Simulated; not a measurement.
Relaxing Cu$_{3}$Pd

The calculation used DFT PBEsol, scalar-relativistic, plane waves, PAW. (420 eV cutoff, 12×12×12 k-mesh, Gaussian smearing of 0.10 eV, no spin polarisation)

What was changed: relaxed at -1 GPa.

Command:

```bash
dft run input.yaml --threads 1 --pin off --max-ram 2560MiB --backend cpu --events-out ev --progress --plain --runs-dir out
```

Input:

```yaml
crystal:
  lattice:
    - [3.6659021273, 0.0, 0.0]
    - [0.0, 3.6659021273, 0.0]
    - [0.0, 0.0, 3.6659021273]
  atoms:
    - { symbol: Cu, position: [0.0, 0.5, 0.5] }
    - { symbol: Cu, position: [0.5, 0.0, 0.5] }
    - { symbol: Cu, position: [0.5, 0.5, 0.0] }
    - { symbol: Pd, position: [0.0, 0.0, 0.0] }
basis:
  ecutwfc: 420
kpoints:
  mp_grid: { grid: [12, 12, 12] }
hamiltonian:
  xc: pbesol
scf:
  occupations: { method: gaussian, width: 0.1 }
output:
  forces: true
  stress: true
  eigenvalues: true
relax:
  adjacent_minimum: "off"
  f_tol: 0.008
  max_steps: 50
  cell: { stress_tol: 0.08, p_target: -1.0 }
```

F is the free energy. Steps run on the plane waves of an earlier cell, but the last one, and at times one on the way, on a freshly chosen basis, so a repeated geometry can differ a little in energy. The relaxation lowers the enthalpy F + PV at the target pressure, so F itself can rise.

Steps:

| step | F − F(1) (eV) | largest force component (eV/Å) | V (Å³/atom) | P (GPa) |
| --- | --- | --- | --- | --- |
| 1 | 0.0000 | 0.000 | 12.316 | -1.70 |
| 2 | -0.0014 | 0.000 | 12.280 | -1.20 |
| 3 | -0.0018 | 0.000 | 12.266 | -1.00 |
| 4 | -0.0017 | 0.000 | 12.266 | -1.00 |

Relaxed structure:

```cif
data_structure
_symmetry_space_group_name_H-M 'P 1'
_symmetry_Int_Tables_number 1
_cell_length_a 3.6609
_cell_length_b 3.6609
_cell_length_c 3.6609
_cell_angle_alpha 90.000
_cell_angle_beta 90.000
_cell_angle_gamma 90.000
_cell_volume 49.06
loop_
_atom_site_label
_atom_site_type_symbol
_atom_site_fract_x
_atom_site_fract_y
_atom_site_fract_z
_atom_site_occupancy
Cu1 Cu 0.00000 0.50000 0.50000 1
Cu2 Cu 0.50000 0.00000 0.50000 1
Cu3 Cu 0.50000 0.50000 0.00000 1
Pd1 Pd 0.00000 0.00000 0.00000 1
```

The structure is cubic, space group Pm-3m (No. 221). The conventional cell has a = 3.661 Å, b = 3.661 Å, c = 3.661 Å, α = 90.00°, β = 90.00°, γ = 90.00°. Around Cu (site symmetry 4/mmm) lie 8 Cu at 2.59 Å and 4 Pd at 2.59 Å. Around Pd (site symmetry m-3m) lie 12 Cu at 2.59 Å.

The run converged. Time: 43 s on 1 thread of Arm Neoverse V1 (shared host), peak memory 0.43 GiB.